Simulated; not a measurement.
# A series in volume scale on Ag

Results calculated with an electronic-structure code, not measured. Periodic Kohn-Sham DFT of a crystal at fixed atoms, scaled to volume_scale times the given cell; pressure positive in compression, energy less spherical unpolarised free atoms, largest_vzz the field gradient of largest size among the nuclei.

The cell before it is scaled or strained (space group P6_3/mmc, No. 194):
```
Ag
1.0
      2.9300     0.0000     0.0000
     -1.4650     2.5375     0.0000
      0.0000     0.0000     4.7900
Ag
2
Direct
  0.33333 0.66667 0.25000
  0.66667 0.33333 0.75000
```

Settings of every row: method all-electron LAPW; functional PBE; relativity scalar; k mesh 14x14x8; filling fermi-dirac; smearing width 0.05 eV; basis error target 0.25 meV/atom; nucleus gaussian.

Atom start moment: 0 on all atoms.

```csv
row,volume scale,V (Å³/atom),energy less free atoms (eV/atom),pressure (GPa)
1,0.9405,16.747,-2.6883,7.288
2,0.97,17.272,-2.7059,3.572
3,1,17.806,?,?
4,1.03,18.341,-2.7096,-2.067
5,1.06,18.875,-2.6992,-4.135
```

Question: what energy less free atoms and pressure should row 3 give?

Worked fit of energy less free atoms. Take u = (V_r/V)^(2/3) − 1 with V_r = 17.806 Å³ an atom, which is twice the finite (Eulerian) strain; such expansions in the strain, on which the Birch-Murnaghan equation of state is built, carry the rest volume and the bulk modulus. The shown rows have u = 0.04172, 0.02051, -0.01954, -0.03812. Least squares give energy less free atoms = −2.71247 + 0.0919 × u + 11.624 × u² eV/atom; a straight line predicts inner rows, each left out in turn, worse (root mean square 0.011 against 0.00055 eV/atom). The rows lie off it by 0.0001, -0.0002, 0.0002, -0.0001. The withheld row has u = 0, so the fit gives −2.71247 + 0.0919 × (0) + 11.624 × (0)² = -2.7125 eV/atom.

The calculation gave -2.7124 eV/atom. The fit lies 0.0001 eV/atom (0.41 % of the column's range) below it, one unit of the last digit.

Worked fit of pressure. Take u = (V_r/V)^(2/3) − 1 with V_r = 17.806 Å³ an atom, which is twice the finite (Eulerian) strain; such expansions in the strain, on which the Birch-Murnaghan equation of state is built, carry the rest volume and the bulk modulus. The shown rows have u = 0.04172, 0.02051, -0.01954, -0.03812. Least squares give pressure = 0.4688 + 140.972 × u + 535.16 × u² GPa; a straight line predicts inner rows, each left out in turn, worse (root mean square 0.49 against 0.035 GPa). The rows lie off it by 0.006, -0.013, 0.014, -0.008 (root mean square 0.011 GPa). The pressure vanishes at u = -0.0034, or V = 17.9 Å³ an atom, and there the bulk modulus at fixed shape and fractions is B = −V dP/dV = (2/3)(1 + u) dP/du = 91.3 GPa. Letting shape and atoms relax would as a rule lower it, by much in layered, chain or molecular crystals. The withheld row has u = 0, so the fit gives 0.4688 + 140.972 × (0) + 535.16 × (0)² = 0.469 GPa.

The calculation gave 0.47 GPa. The fit lies 0.001 GPa (0.0088 % of the column's range) below it, one unit of the last digit.

Run times: 5 timed runs behind this (inputs of 2 atoms) needed 24 to 38 s of wall time each (median 35 s), on one thread of AMD EPYC 7B13 (Zen 3). Launch command: `dft run input.yaml --threads 1 --pin off --max-ram 2048MiB --backend cpu --events-out ev --progress --plain --runs-dir out`. The hosts were shared, so the times are rough. The program was a development build.
